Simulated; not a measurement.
# RbBiS2: the cell at several levels of theory, part 3 of 3

Plane waves.

## 4. PBEsol: cell and atoms

It starts from the cell of step 2.

Input file input.yaml:

```yaml
crystal:
  lattice:
    - [2.0968994404, 1.2106454563, 7.7385290597]
    - [-2.0968994404, 1.2106454563, 7.7385290597]
    - [0.0, -2.4212909127, 7.7385290597]
  atoms:
    - { symbol: Rb, position: [0.5, 0.5, 0.5] }
    - { symbol: Bi, position: [0.0, 0.0, 0.0] }
    - { symbol: S, position: [0.7338262808, 0.7338262808, 0.7338262808] }
    - { symbol: S, position: [0.2661737192, 0.2661737192, 0.2661737192] }
kpoints:
  mp_grid: { grid: [6, 6, 6] }
hamiltonian:
  xc: pbesol
scf:
  occupations: { method: fermi_dirac, width: 0.02 }
relax:
  f_tol: 0.005
  cell: {}
```

Launch:

```console
$ dft run input.yaml --threads 2 --pin off --max-ram 2211MiB --backend cpu --events-out ev --progress --plain --runs-dir out
```

Log:

```text
Warning: RAYON_NUM_THREADS=2 ignored (pool sized by the plan → 2); use --threads N
basis.fft_grid_basis auto: the FFT boxes are laid along the combinations [[1, 0, -1], [0, 1, -1], [0, 0, 1]] of the cell's own vectors, 4.194, 4.194 and 8.108 Å long. The dense box has 30×30×60 points. Along the cell's own vectors, as sized, it would have 60×60×60, 4.00 times as many. Of the 12 symmetry operations that the crystal satisfies within crystal.symmetry.tolerance (time reversal apart; of a slab, those that keep its plane) the dense box along the cell's own vectors carries 12, and the one as laid loses 8 of those. basis.fft_grid_basis: typed keeps the cell's own vectors: state it where this run's energies or levels are differenced outside the engine with another run's, or held beside a run that keeps those vectors.
Engine: dft, aarch64-unknown-linux-gnu
Pseudopotentials: kind: paw
Pseudopotential: Rb, paw, valence charge 9, recommended cutoff 420 eV (normal), Rb.paw
Pseudopotential: Bi, paw, valence charge 15, recommended cutoff 420 eV (normal), Bi.paw
Pseudopotential: S, paw, valence charge 6, recommended cutoff 420 eV (normal), S.paw
Functional definition: PBEsol
  exchange = pbesol_x
  correlation = pbesol_c
Crystal: 4 atoms, lattice volume = 117.870 Å³
Basis set: ecut = 420 eV, 2251 PW (Γ), FFT grids on a1−a3, a2−a3, a3, exchange–correlation on 60×60×120 points (8 copies of the dense FFT grid, shifted against one another)
Bands: 22, of which v1, the nominal top of the filled ones, is band 18 counted from 1 (17 counted from 0)
Symmetry: 12 space group operations
Space group: R-3m (ITA 166), of the structure as read, at distance tolerance 4.9e-5 Å
k-points: 32 of 216
Non-local potential: Rb, projectors of the file, l = 0: 3, l = 1: 2, l = 2: 2
Non-local potential: Bi, projectors of the file, l = 0: 2, l = 1: 2, l = 2: 2, l = 3: 2
Non-local potential: S, projectors of the file, l = 0: 2, l = 1: 2, l = 2: 2
PAW form: soft (Blöchl's): semilocal exchange-correlation on the pseudo side does not see the compensation charge
PAW frozen core: Rb, regenerated for the run's functional, and the local potential with it (the file was generated under x = pbe(κ = 0.804, μ = 0.2195149727645171), c = pbe(β = 0.06672455060314922))
PAW frozen core: Bi, regenerated for the run's functional, and the local potential with it (the file was generated under x = pbe(κ = 0.804, μ = 0.2195149727645171), c = pbe(β = 0.06672455060314922))
PAW frozen core: S, regenerated for the run's functional, and the local potential with it (the file was generated under x = pbe(κ = 0.804, μ = 0.2195149727645171), c = pbe(β = 0.06672455060314922))
PAW one-centre angular grid: Rb, 110 points (default); XC on 64 Gauss nodes
PAW one-centre angular grid: Bi, 590 points (default); XC on 64 Gauss nodes
PAW one-centre angular grid: S, 110 points (default); XC on 64 Gauss nodes
Initial density: superposition of atomic densities (neutral atoms: chi_scale 0, normalization atom), corrected by the library's trained network
Initial wavefunctions: pseudopotential atomic-orbital guess
Functional: x = pbesol(κ = 0.804, μ = 0.12345679012345678), c = pbesol(β = 0.046)
SCF iter   1: F=—  HF=-17231.988299 eV  |F-HF|=—  |Δ(HF+E_count)|=         —  Δρ=4.15e-3  dr2=4.02e-2  ethr=1.77e-3  ⟨swp⟩=7.4  Hψ=3746  notcnv=0
preconditioner: auto → Resta (q_TF=auto, 2.239 Å⁻¹)  ε∞=4.0  [insulator: Δε(μ)=1.194 eV  Ē_g=9.664 eV  σ=0.020 eV  W_gap=1.00  n_scr=28 (ndim 8)  ℏωp=16.8 eV  f_vac=0.038  D(μ)=0.00/eV (n_scr^D=0)  ε∞_Penn≈4.0]
SCF iter   2: F=—  HF=-17231.976849 eV  |F-HF|=—  |Δ(HF+E_count)|=   1.14e-2  Δρ=1.22e-3  dr2=2.41e-3  ethr=1.12e-4  ⟨swp⟩=2.1  Hψ=1197  notcnv=0
SCF iter   3: F=—  HF=-17231.976507 eV  |F-HF|=—  |Δ(HF+E_count)|=   3.42e-4  Δρ=4.85e-4  dr2=3.42e-4  ethr=6.70e-6  ⟨swp⟩=2.8  Hψ=1218  notcnv=0
SCF iter   4: F=—  HF=-17231.976564 eV  |F-HF|=—  |Δ(HF+E_count)|=   5.62e-5  Δρ=1.17e-4  dr2=2.58e-5  ethr=9.49e-7  ⟨swp⟩=2.3  Hψ=915  notcnv=0
SCF iter   5: F=—  HF=-17231.976555 eV  |F-HF|=—  |Δ(HF+E_count)|=   9.01e-6  Δρ=2.58e-5  dr2=9.83e-7  ethr=7.16e-8  ⟨swp⟩=2.1  Hψ=986  notcnv=0
SCF iter   6: F=-17231.976557 eV  HF=-17231.976557 eV  |F-HF|=8.33e-8  |Δ(HF+E_count)|=   2.20e-6  Δρ=4.53e-6  dr2=3.67e-8  ethr=2.78e-10  ⟨swp⟩=5.4  Hψ=2957  notcnv=0
SCF 1 converged in 6 iterations: F = -17231.976557 eV  dr2 = 3.67e-8
relax step   1: F+E_penalty+E_count = -17231.97655698 eV  Δ(F+E_penalty+E_count) = +0.000e0 eV  max|allowed force component| = 1.227e-1 eV/Å  Δτ_max = 0.0000 Å  P = -2.114 GPa  Ω = 117.870 Å³  (6 SCF iters, dr2 threshold 1.00e-7 eV, accepted)
Crystal: 4 atoms, lattice volume = 111.414 Å³
Basis set: ecut = 420 eV, 2173 PW (Γ), FFT grids on a1−a3, a2−a3, a3, exchange–correlation on 60×60×120 points (8 copies of the dense FFT grid, shifted against one another)
Initial density: handed on by an earlier stage of this run
Initial wavefunctions: those handed on with the density
iter 1 solved again at ethr=7.75e-5 eV; its pass at ethr=3.10e-3 eV (dr2=2.79e-2 eV) is discarded
SCF iter   1: F=—  HF=-17232.007421 eV  |F-HF|=—  |Δ(HF+E_count)|=         —  Δρ=2.12e-3  dr2=2.75e-2  ethr=7.75e-5  ⟨swp⟩=1.8  Hψ=4180  notcnv=0
preconditioner: auto → Resta (q_TF=auto, 2.260 Å⁻¹)  ε∞=4.0  [insulator: Δε(μ)=1.299 eV  Ē_g=9.970 eV  σ=0.020 eV  W_gap=1.00  n_scr=28 (ndim 8)  ℏωp=17.2 eV  f_vac=0.026  D(μ)=0.00/eV (n_scr^D=0)  ε∞_Penn≈4.0]
SCF iter   2: F=—  HF=-17232.001562 eV  |F-HF|=—  |Δ(HF+E_count)|=   5.86e-3  Δρ=8.69e-4  dr2=3.78e-3  ethr=7.64e-5  ⟨swp⟩=2.1  Hψ=955  notcnv=0
SCF iter   3: F=—  HF=-17232.000755 eV  |F-HF|=—  |Δ(HF+E_count)|=   8.07e-4  Δρ=3.96e-4  dr2=3.34e-4  ethr=1.05e-5  ⟨swp⟩=2.1  Hψ=999  notcnv=0
SCF iter   4: F=—  HF=-17232.000697 eV  |F-HF|=—  |Δ(HF+E_count)|=   5.86e-5  Δρ=1.02e-4  dr2=1.56e-5  ethr=9.26e-7  ⟨swp⟩=2.4  Hψ=980  notcnv=0
SCF iter   5: F=—  HF=-17232.000701 eV  |F-HF|=—  |Δ(HF+E_count)|=   3.67e-6  Δρ=3.00e-5  dr2=1.08e-6  ethr=4.34e-8  ⟨swp⟩=3.0  Hψ=1237  notcnv=0
SCF iter   6: F=-17232.000702 eV  HF=-17232.000702 eV  |F-HF|=3.68e-8  |Δ(HF+E_count)|=   1.07e-6  Δρ=4.86e-6  dr2=4.02e-8  ethr=1.11e-9  ⟨swp⟩=5.0  Hψ=2691  notcnv=0
SCF 2 converged in 6 iterations: F = -17232.000702 eV  dr2 = 4.02e-8
relax step   2: F+E_penalty+E_count = -17232.00070165 eV  Δ(F+E_penalty+E_count) = -2.414e-2 eV  max|allowed force component| = 3.253e-1 eV/Å  Δτ_max = 0.0237 Å  P = +0.891 GPa  Ω = 111.414 Å³  energy of the carried Pulay correction = +4.632e-4 eV  (6 SCF iters, dr2 threshold 4.00e-7 eV, accepted)
Crystal: 4 atoms, lattice volume = 111.315 Å³
iter 1 solved again at ethr=9.73e-6 eV; its pass at ethr=3.10e-3 eV (dr2=3.50e-3 eV) is discarded
SCF iter   1: F=—  HF=-17232.014160 eV  |F-HF|=—  |Δ(HF+E_count)|=         —  Δρ=1.31e-3  dr2=3.49e-3  ethr=9.73e-6  ⟨swp⟩=2.0  Hψ=4177  notcnv=0
preconditioner: auto → Resta (q_TF=auto, 2.260 Å⁻¹)  ε∞=4.1  [insulator: Δε(μ)=1.370 eV  Ē_g=9.838 eV  σ=0.020 eV  W_gap=1.00  n_scr=28 (ndim 8)  ℏωp=17.2 eV  f_vac=0.024  D(μ)=0.00/eV (n_scr^D=0)  ε∞_Penn≈4.1]
SCF iter   2: F=—  HF=-17232.013398 eV  |F-HF|=—  |Δ(HF+E_count)|=   7.62e-4  Δρ=6.69e-4  dr2=8.23e-4  ethr=9.69e-6  ⟨swp⟩=2.0  Hψ=805  notcnv=0
SCF iter   3: F=—  HF=-17232.013162 eV  |F-HF|=—  |Δ(HF+E_count)|=   2.36e-4  Δρ=1.17e-4  dr2=2.50e-5  ethr=2.29e-6  ⟨swp⟩=2.1  Hψ=859  notcnv=0
SCF iter   4: F=—  HF=-17232.013137 eV  |F-HF|=—  |Δ(HF+E_count)|=   2.48e-5  Δρ=3.35e-5  dr2=1.90e-6  ethr=6.96e-8  ⟨swp⟩=2.5  Hψ=1087  notcnv=0
SCF iter   5: F=-17232.013137 eV  HF=-17232.013137 eV  |F-HF|=6.50e-8  |Δ(HF+E_count)|=   5.13e-7  Δρ=1.10e-5  dr2=1.68e-7  ethr=1.11e-9  ⟨swp⟩=5.0  Hψ=2880  notcnv=0
SCF 3 converged in 5 iterations: F = -17232.013137 eV  dr2 = 1.68e-7
relax step   3: F+E_penalty+E_count = -17232.01313738 eV  Δ(F+E_penalty+E_count) = -1.244e-2 eV  max|allowed force component| = 1.047e-1 eV/Å  Δτ_max = 0.0592 Å  P = +0.067 GPa  Ω = 111.315 Å³  energy of the carried Pulay correction = +4.705e-4 eV  (5 SCF iters, dr2 threshold 4.00e-7 eV, accepted)
Crystal: 4 atoms, lattice volume = 112.129 Å³
Basis set: ecut = 420 eV, 2197 PW (Γ), FFT grids on a1−a3, a2−a3, a3, exchange–correlation on 60×60×120 points (8 copies of the dense FFT grid, shifted against one another)
iter 1 solved again at ethr=3.63e-6 eV; its pass at ethr=3.10e-3 eV (dr2=1.31e-3 eV) is discarded
SCF iter   1: F=—  HF=-17232.015610 eV  |F-HF|=—  |Δ(HF+E_count)|=         —  Δρ=5.05e-4  dr2=1.29e-3  ethr=3.63e-6  ⟨swp⟩=2.6  Hψ=4123  notcnv=0
preconditioner: auto → Resta (q_TF=auto, 2.258 Å⁻¹)  ε∞=4.0  [insulator: Δε(μ)=1.323 eV  Ē_g=9.840 eV  σ=0.020 eV  W_gap=1.00  n_scr=28 (ndim 8)  ℏωp=17.2 eV  f_vac=0.027  D(μ)=0.00/eV (n_scr^D=0)  ε∞_Penn≈4.0]
SCF iter   2: F=—  HF=-17232.015346 eV  |F-HF|=—  |Δ(HF+E_count)|=   2.63e-4  Δρ=2.71e-4  dr2=2.45e-4  ethr=3.58e-6  ⟨swp⟩=2.0  Hψ=811  notcnv=0
SCF iter   3: F=—  HF=-17232.015281 eV  |F-HF|=—  |Δ(HF+E_count)|=   6.57e-5  Δρ=7.39e-5  dr2=1.17e-5  ethr=6.80e-7  ⟨swp⟩=2.0  Hψ=831  notcnv=0
SCF iter   4: F=—  HF=-17232.015278 eV  |F-HF|=—  |Δ(HF+E_count)|=   2.62e-6  Δρ=2.23e-5  dr2=7.87e-7  ethr=3.24e-8  ⟨swp⟩=2.1  Hψ=1228  notcnv=0
SCF iter   5: F=-17232.015278 eV  HF=-17232.015278 eV  |F-HF|=2.63e-8  |Δ(HF+E_count)|=   1.20e-9  Δρ=7.34e-6  dr2=5.82e-8  ethr=1.11e-9  ⟨swp⟩=5.0  Hψ=2750  notcnv=0
SCF 4 converged in 5 iterations: F = -17232.015278 eV  dr2 = 5.82e-8
relax step   4: F+E_penalty+E_count = -17232.01527810 eV  Δ(F+E_penalty+E_count) = -2.141e-3 eV  max|allowed force component| = 1.860e-3 eV/Å  Δτ_max = 0.0192 Å  P = -0.036 GPa  Ω = 112.129 Å³  energy of the carried Pulay correction = +4.106e-4 eV  (5 SCF iters, dr2 threshold 4.00e-7 eV, accepted)
Basis set: ecut = 420 eV, 2197 PW (Γ), FFT grids on a1−a3, a2−a3, a3, exchange–correlation on 60×60×108 points (8 copies of the dense FFT grid, shifted against one another)
Initial wavefunctions: pseudopotential atomic-orbital guess (no wavefunctions were taken with the density)
iter 1 solved again at ethr=2.32e-7 eV; its pass at ethr=3.10e-3 eV (dr2=8.35e-5 eV) is discarded
SCF iter   1: F=—  HF=-17232.014854 eV  |F-HF|=—  |Δ(HF+E_count)|=         —  Δρ=3.76e-5  dr2=3.38e-7  ethr=2.32e-7  ⟨swp⟩=3.1  Hψ=5861  notcnv=0
preconditioner: auto → Resta (q_TF=auto, 2.258 Å⁻¹)  ε∞=4.0  [insulator: Δε(μ)=1.325 eV  Ē_g=9.844 eV  σ=0.020 eV  W_gap=1.00  n_scr=28 (ndim 8)  ℏωp=17.2 eV  f_vac=0.026  D(μ)=0.00/eV (n_scr^D=0)  ε∞_Penn≈4.0]
SCF iter   2: F=—  HF=-17232.014860 eV  |F-HF|=—  |Δ(HF+E_count)|=   5.82e-6  Δρ=1.89e-5  dr2=8.54e-8  ethr=9.40e-10  ⟨swp⟩=2.0  Hψ=1277  notcnv=0
SCF iter   3: F=—  HF=-17232.014860 eV  |F-HF|=—  |Δ(HF+E_count)|=   6.59e-8  Δρ=2.48e-6  dr2=4.35e-9  ethr=2.37e-10  ⟨swp⟩=3.0  Hψ=1319  notcnv=0
SCF iter   4: F=—  HF=-17232.014860 eV  |F-HF|=—  |Δ(HF+E_count)|=   2.66e-9  Δρ=5.31e-7  dr2=5.28e-10  ethr=1.21e-11  ⟨swp⟩=2.0  Hψ=923  notcnv=0
SCF iter   5: F=—  HF=-17232.014860 eV  |F-HF|=—  |Δ(HF+E_count)|=  4.04e-10  Δρ=2.02e-7  dr2=8.39e-11  ethr=1.47e-12  ⟨swp⟩=2.2  Hψ=1005  notcnv=0
SCF iter   6: F=-17232.014860 eV  HF=-17232.014860 eV  |F-HF|=0.00e0  |Δ(HF+E_count)|=  6.55e-11  Δρ=3.22e-8  dr2=2.12e-12  ethr=1.00e-12  ⟨swp⟩=5.0  Hψ=2687  notcnv=0
SCF 5 converged in 6 iterations: F = -17232.014860 eV  dr2 = 2.12e-12
relax step   5: F+E_penalty+E_count = -17232.01485976 eV  Δ(F+E_penalty+E_count) = +4.183e-4 eV  max|allowed force component| = 1.949e-3 eV/Å  Δτ_max = 0.0000 Å  P = -0.036 GPa  Ω = 112.129 Å³  stress off target by 4.23e-2 GPa  SCF on the basis re-selected at this cell (its energy is not comparable with the rows above)  (6 SCF iters)
basis re-selected at this cell: Δ(F+E_penalty+E_count) = +4.183e-4 eV, ΔP = +0.000 GPa vs the last step (what re-selecting the basis moved, of the pressure what is left beyond the Pulay correction that the steps carried, after the strain that the cell walked since its last selection, with what the two solves' SCF thresholds leave and, on support functions, any second-order correction that the steps lacked; it is no measure of the basis error at this ecutwfc). The dense FFT grid was sized anew with the basis: this SCF ran on 30×30×54 points, the steps before it on 30×30×60, so part of this shift can come from that change (see relax.cell in the input reference). This SCF's stress stands 4.23e-2 GPa from its target on what of the cell is left free (relax.cell.stress_tol is 5.00e-2 GPa) and its largest allowed force component is 1.95e-3 eV/Å (relax.f_tol is 5.00e-3 eV/Å): within both
SCF converged after 6 iterations
Free energy (F): -17232.014860 eV
Harris-Foulkes:  -17232.014860 eV  (|F-HF|=0.00e0)
Internal energy: -17232.014860 eV  (E = F + TS)
E sigma→0 (E₀):  -17232.014860 eV
Fermi energy:    6.795455 eV
--- Per-component energies (eV) ---
  E_band       = -197.429681
  E_kinetic    = 707.606319
  E_local      = -2591.154700  (includes V_loc(G=0)·N_el)
  E_nonlocal   = 796.589429
  E_hartree    = 840.666751
  E_xc         = -473.432484
  E_vxc        = -457.078780  (∫ρ·V_xc dr)
  E_paw        = -14246.337561  (= ΣΔE_a)
  E_vpaw       = -334.724977  (= ΣTr[D̂ρ^β])
  E_aug_tail   = -0.000460  (compensation charges beyond the density's cutoff)
  E_ewald      = -2266.289475
  E_core_change = 0.337322  (= ΣΔE_core)
  E_smearing   = -0.000000  (= −TS)
  E_closure    = -0.000000  (closes the sum)
  Σ components = -17232.014860   (vs F -17232.014860, Δ=0.00e0)
--- Forces (eV/Å), atoms counted from 1 ---
  atom   1  Rb     0.00000000     0.00000000    -0.00000000
  atom   2  Bi    -0.00000000    -0.00000000     0.00000000
  atom   3  S      0.00000000    -0.00000000     0.00194921
  atom   4  S     -0.00000000     0.00000000    -0.00194921
  max |Σ_I F_I| component: 7.89e-31 eV/Å
--- Stress (GPa, compression-positive) ---
       -0.042324       0.000000      -0.000000
        0.000000      -0.042324      -0.000000
       -0.000000      -0.000000      -0.022062
  P = ⅓ Tr σ = -0.0356 GPa (-0.356 kbar)
--- Relaxed structure (4 steps of the walk, 4 accepted, 1 SCFs on fresh bases) ---
  F+E_penalty+E_count = -17232.01485976 eV   max|allowed force component| = 1.949e-3 eV/Å   (the final SCF, on the basis selected at the relaxed cell)
  cell:  # Å, volume = 112.1291 Å³
    - [2.0610837437169875, 1.1899672542409534, 7.619673003795096]
    - [-2.0610837437169875, 1.1899672542409534, 7.619673003795096]
    - [-2.0187163579010776e-33, -2.3799345085311403, 7.619673003787408]
  atoms:
    - { symbol: Rb, position: [0.4999999999999999, 0.4999999999999999, 0.4999999999999999] }
    - { symbol: Bi, position: [-7.472236056644719e-20, -7.472236056644708e-20, -7.472236056881316e-20] }
    - { symbol: S, position: [0.7345259416007164, 0.7345259416007164, 0.7345259416007164] }
    - { symbol: S, position: [0.26547405839928356, 0.26547405839928356, 0.2654740583992835] }
```

It took 21 s on 2 threads of Arm Neoverse N1, shared host; peak memory 0.42 GiB.

Ionic steps:

```tsv
step	energy change (meV/atom)	largest force (eV/Å)	pressure (GPa)	volume (Å³/atom)
1	0.0	0.1227	-2.11	29.468
2	-6.0	0.3253	0.89	27.853
3	-9.1	0.1047	0.07	27.829
4	-9.7	0.0019	-0.04	28.032
5	-9.6	0.0019	-0.04	28.032
```

Step 5 solves the same cell on a plane-wave basis chosen anew, so the energy can jump there without a move.

The table lists every geometry solved, with passes on a fresh basis, whose energies don't compare exactly with the rows above.

```
                       before   after   change
                a (Å)   4.194   4.122  -1.71 %
                c (Å)  23.216  22.859  -1.54 %
     volume (Å³/atom)  29.468  28.032  -4.87 %
shortest distance (Å)   2.880   2.841  -1.36 %
          space group    R-3m    R-3m     same
```

## 5. Results

The summary covers parts 1 to 3.

| level | a (Å) | c (Å) | volume (Å³/atom) | space group | SCF geometries |
| --- | --- | --- | --- | --- | --- |
| PBE | 4.194 | 23.216 | 29.468 | R-3m | 5 |
| r2SCAN | 4.160 | 23.130 | 28.881 | R-3m | 5 |
| PBEsol | 4.122 | 22.859 | 28.032 | R-3m | 5 |

**Reading.** The first relaxation changed the volume by +2.2 % from the start. The volume runs from PBEsol (least) to PBE (most), a spread of 5.1 %, or 1.7 % in length if all axes shared it alike.
